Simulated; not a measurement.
The system is SiTe2.

```
Te Si
1.0
     3.80047    0.00000    0.00000
    -1.90024    3.29130    0.00000
     0.00000    0.00000    7.07909
Te Si
2 1
Direct
  0.66667 0.33333 0.22659
  0.33333 0.66667 0.77341
  0.00000 0.00000 0.00000
```

The cell comes from a database or a generator and needn't be the stable form of this composition.

```yaml
Program: an electronic-structure code
Task: single point
Functional: PBE
Potentials_or_basis: all-electron LAPW, scalar-relativistic
Cutoff: 202 eV (chosen from the basis error)
Basis_error_allowed: 0.001 eV/atom
k_mesh: 8 × 8 × 4
Occupations: fermi-dirac, width 0.05 eV
Spin: no spin polarisation
```

On this cell: pressure 0.6 GPa; largest force 0.228 eV/Å; band gap on the k mesh none (metal or under the smearing width).

The same run follows on a disturbed copy (atoms moved at random, drawn with an rms of 0.05 Å):

```xyz
3
Lattice="3.8005 0.0000 0.0000 -1.9002 3.2913 0.0000 0.0000 0.0000 7.0791" Properties=species:S:1:pos:R:3 pbc="T T T"
Te    1.9510    1.1342    1.6249
Te   -0.0483    2.1727    5.4675
Si    0.0032    0.0154   -0.0032
```

Question: What does the disturbed cell give?

Answer: The energy (extrapolated to zero smearing) moves by +2.3 meV/atom; pressure 0.3 GPa; largest force 0.244 eV/Å; band gap on the k mesh none (metal or under the smearing width).

Forces on the atoms (eV/Å):
```
Te  -0.153 -0.077  0.049
Te   0.165  0.114 -0.139
Si  -0.012 -0.037  0.090
```

Stress tensor (GPa, compression positive):
```
-0.26 -0.40 -0.86
-0.40  0.21 -0.52
-0.86 -0.52  0.92
```

Caveats: this functional lacks dispersion, which binds the layers, so the pressure and a relaxed spacing across them are unreliable (some runs).

Of two timed runs behind this (PBE single point; inputs of 3 atoms), the shorter took 10 s of wall time and the longer 66 s, on 2 threads of Arm Neoverse V1. Launch command: `dft run input.yaml --threads 2 --pin off --max-ram 6144MiB --backend cpu --events-out ev --progress --plain --runs-dir out`. The hosts were shared, so the times are rough. The program was a development build.
